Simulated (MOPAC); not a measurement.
# How the settings of MOPAC move a run on CdSe

Simulated with MOPAC 23.2.5. This is a test of settings. The cell began as a database structure and was relaxed with r2SCAN in plane waves (unnamed code). All runs are without spin polarisation.

The symmetry is F-43m (No. 216, cubic); a = 6.136 Å in the conventional setting, 28.87 Å³ an atom. Around Cd lie 4 Se at 2.66 Å; around Se lie 4 Cd at 2.66 Å.

The base run uses PM7 on a cluster of 64 atoms.

```
PM7 1SCF GRADIENTS AUX(PRECISION=6) THREADS=1
crystal as a cluster of 2x2x2 conventional cells

Cd 9.203405 1 0.000000 1 -9.203405 1
Se 1.533901 1 4.601703 1 -4.601703 1
Cd 3.067802 1 0.000000 1 -9.203405 1
Se 7.669504 1 4.601703 1 -4.601703 1
Cd 6.135603 1 3.067802 1 -9.203405 1
Se 10.737306 1 7.669504 1 -4.601703 1
Cd 9.203405 1 6.135603 1 -9.203405 1
Se 1.533901 1 10.737306 1 -4.601703 1
Cd 6.135603 1 0.000000 1 -6.135603 1
Se 10.737306 1 4.601703 1 -1.533901 1
Cd 9.203405 1 3.067802 1 -6.135603 1
Se 1.533901 1 7.669504 1 -1.533901 1
Cd 9.203405 1 0.000000 1 -3.067802 1
Se 1.533901 1 4.601703 1 -10.737306 1
Cd 0.000000 1 3.067802 1 -9.203405 1
Se 4.601703 1 7.669504 1 -4.601703 1
Cd 3.067802 1 6.135603 1 -9.203405 1
Se 7.669504 1 10.737306 1 -4.601703 1
Cd 6.135603 1 9.203405 1 -9.203405 1
Se 10.737306 1 1.533901 1 -4.601703 1
Cd 0.000000 1 0.000000 1 -6.135603 1
Se 4.601703 1 4.601703 1 -1.533901 1
[... 28 lines left out ...]
Cd 0.000000 1 0.000000 1 0.000000 1
Se 4.601703 1 4.601703 1 -7.669504 1
Cd 3.067802 1 3.067802 1 0.000000 1
Se 7.669504 1 7.669504 1 -7.669504 1
Cd 6.135603 1 6.135603 1 0.000000 1
Se 10.737306 1 10.737306 1 -7.669504 1
Cd 9.203405 1 9.203405 1 0.000000 1
Se 1.533901 1 1.533901 1 -7.669504 1
Cd 0.000000 1 9.203405 1 -3.067802 1
Se 4.601703 1 1.533901 1 -10.737306 1
Cd 0.000000 1 6.135603 1 0.000000 1
Se 4.601703 1 10.737306 1 -7.669504 1
Cd 3.067802 1 9.203405 1 0.000000 1
Se 7.669504 1 1.533901 1 -7.669504 1
Tv 12.271207 1 0.000000 1 0.000000 1
Tv 0.000000 1 0.000000 1 -12.271207 1
Tv 0.000000 1 12.271207 1 0.000000 1
```

Command: `mopac run.mop`. It took 2.1 s on 1 thread of Arm Neoverse V1, with other jobs on the host, peak memory 0.023 GiB.

It converged with a gap of 4.25 eV. MOPAC's gap is a Hartree-Fock orbital gap, usually far wider than a measured one, and its energy is the heat of formation.

Each further run moved one setting: method (Hamiltonian); CUTOFP (reach of the lattice sums in Å); cluster (size of the cluster in conventional cells). Changes are from the base run, which isn't itself converged in every setting; energies of another Hamiltonian, functional, basis or charge aren't compared.

```csv
setting,how it ended,gap change (eV),energy change (meV/atom),time (s)
method = PM3,converged,-0.98,–,1.8
CUTOFP = 40,converged,0.00,0.2,2.6
method = AM1,refused,–,–,0.05
CUTOFP = 10,converged,0.08,-6.2,0.97
method = PM8 (poor on purpose),refused,–,–,0.05
cluster = 1x1x1 (poor on purpose),refused,–,–,0.05
```

CUTOFP = 40 changes nothing that matters here. With method = AM1 nothing was computed: the Hamiltonian has no parameters for an element here. With method = PM8 nothing was computed: the Hamiltonian has no parameters for an element here. With cluster = 1x1x1 nothing was computed: the program refuses so small a cluster.

The end of the log, shortened, for method = AM1:

```
          CARTESIAN COORDINATES
    NO.       ATOM           X           Y           Z
 DATA ARE NOT AVAILABLE FOR ELEMENT NO. 48
          SOME ELEMENTS HAVE BEEN SPECIFIED FOR WHICH
          NO PARAMETERS ARE AVAILABLE.  CALCULATION STOPPED.
          Parameters for some elements are missing
           Empirical Formula: Cd32 Se32  =    64 atoms
 *     Error and normal termination messages reported in this calculation     *
 * Parameters for some elements are missing                                   *
 * JOB ENDED NORMALLY                                                         *
 TOTAL JOB TIME:             0.01 SECONDS
 == MOPAC DONE ==
```

Spin-orbit coupling is left out.
